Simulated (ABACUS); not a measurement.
Wanted: the native input for an ABACUS 3.10.1 run.

| Quantity | Value |
| --- | --- |
| Task | relaxation of cell and atoms |
| Functional | PBE |
| Dispersion | D2 |
| Potentials or basis | PseudoDojo NC SR 0.4.1 PBE standard |
| Cutoff | 1143 eV |
| Density cutoff | 4572 eV |
| Basis | plane waves |
| k mesh | 6 × 6 × 6 |
| Occupations | fermi-dirac, width 0.05 eV |
| Spin | no spin polarisation |
| Radial cutoff of the potentials (pseudo_rcut) | 7 bohr |
| Max steps of the relaxation | 60 |
| Force threshold | 0.01 eV/Å |
| Optimiser | cg |
| Stress threshold | 0.5 kbar |
| SCF threshold on the density | 1e-08 |
| Max SCF steps | 100 |
| Eigensolver | dav |
| Mixing | broyden |
| Mixing share | 0.7 |
| Symmetry key | 1 |
| Bands | 17 |
| D2 scale factor | 0.75 |

The system is MgTe.

```xyz
2
Lattice="0.0000 2.9724 2.9724 2.9724 0.0000 2.9724 2.9724 2.9724 0.0000" Properties=species:S:1:pos:R:3 pbc="T T T"
Te    2.9724    2.9724    2.9724
Mg    0.0000    0.0000    0.0000
```

The cell comes from a database or a generator and needn't be the stable form of this composition.

One way to write it, as run:

INPUT

```
INPUT_PARAMETERS
suffix              MgTe
calculation         cell-relax
basis_type          pw
pseudo_dir          ./
symmetry            1
dft_functional      pbe
ecutwfc             84
pseudo_rcut         7
nspin               1
nbands              17
ks_solver           dav
smearing_method     fd
smearing_sigma      0.00367493
scf_thr             1e-08
scf_nmax            100
mixing_type         broyden
mixing_beta         0.7
cal_force           1
cal_stress          1
vdw_method          d2
vdw_s6              0.75
relax_nmax          60
force_thr_ev        0.01
relax_method        cg
out_stru            1
stress_thr          0.5
kpar                4
```

STRU

```
ATOMIC_SPECIES
Te 127.6000 Te.upf
Mg 24.3050 Mg.upf

LATTICE_CONSTANT
1.8897261246

LATTICE_VECTORS
0.0000000000 2.9723952200 2.9723952200
2.9723952200 0.0000000000 2.9723952200
2.9723952200 2.9723952200 0.0000000000

ATOMIC_POSITIONS
Cartesian

Te
0.0
1
2.9723952200 2.9723952200 2.9723952200 1 1 1

Mg
0.0
1
0.0000000000 0.0000000000 0.0000000000 1 1 1
```

KPT

```
K_POINTS
0
Gamma
6 6 6 0 0 0
```

Potentials or basis: PseudoDojo NC SR 0.4.1 PBE standard, plane waves.

Command:

```sh
$ OMP_NUM_THREADS=1 mpirun -np 4 abacus > log
```

Results of the run:

```json
{
  "Relaxed volume": "26.22 Å³/atom",
  "Relaxed cell": "a = 4.201 Å, b = 4.201 Å, c = 4.201 Å, α = 60.00°, β = 60.00°, γ = 60.00°",
  "Space group after relaxing (to 0.05 Å)": "Fm-3m (No. 225)",
  "Energy gained by relaxing": "0.0 meV/atom",
  "Ionic steps": "2",
  "Pressure after relaxing": "0.0 GPa",
  "Band gap on the k mesh": "0.44 eV, indirect (least direct gap 2.19 eV)",
  "Dispersion energy per atom": "-0.290 eV"
}
```

Caveat: spin-orbit coupling is left out, which moves the levels of the heavy elements.

It took 7.8 s on 4 MPI ranks on Intel(R) Xeon(R) CPU @ 2.60GHz (Ice Lake), with other jobs on the host, peak memory 0.4 GiB a rank.
